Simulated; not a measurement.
A plane-wave DFT run (scalar-relativistic PAW potentials unless the input names others): input and command.

```yaml
crystal:
  lattice:
    - [-2.1637610024, -2.1637610024, -2.1530447487]
    - [-2.1637610024, -2.1637610024, 2.1530447487]
    - [-9.0085974004, 9.0085974004, 0.0]
  atoms:
    - { symbol: CAx, position: [1.0, 0.0, 0.1200942226] }
    - { symbol: Ca, position: [0.5, 0.5, 0.840659558] }
    - { symbol: Ca, position: [0.0, 0.0, 0.6004711128] }
    - { symbol: Ca, position: [0.5, 0.5, 0.3602826677] }
basis:
  ecutwfc: 420
kpoints:
  mp_grid: { grid: [17, 17, 5] }
hamiltonian:
  xc: pbesol
scf:
  occupations: { method: gaussian, width: 0.15 }
  max_iter: 60
output:
  forces: true
  eigenvalues: true
  stress: true
```

```bash
dft run input.yaml --threads 2 --pin off --max-ram 5120MiB --backend cpu --events-out ev --progress --plain --runs-dir out
```

Task: What is wrong with this input?

Result: The program refuses it, because of an unknown element (crystal.atoms[0].symbol: "Ca" → "CAx"). With the sound run's settings it is accepted.

Abridged log:
```
Error: YAML parse error: error: line 7 column 17: `CAx` is not an element symbol (H … Og, case-exact)
 --> <input>:7:17
  |
5 |     - [-9.0085974004, 9.0085974004, 0.0]
6 |   atoms:
7 |     - { symbol: CAx, position: [1.0, 0.0, 0.1200942226] }
  |                 ^ `CAx` is not an element symbol (H … Og, case-exact)
8 |     - { symbol: Ca, position: [0.5, 0.5, 0.840659558] }
9 |     - { symbol: Ca, position: [0.0, 0.0, 0.6004711128] }
  |
```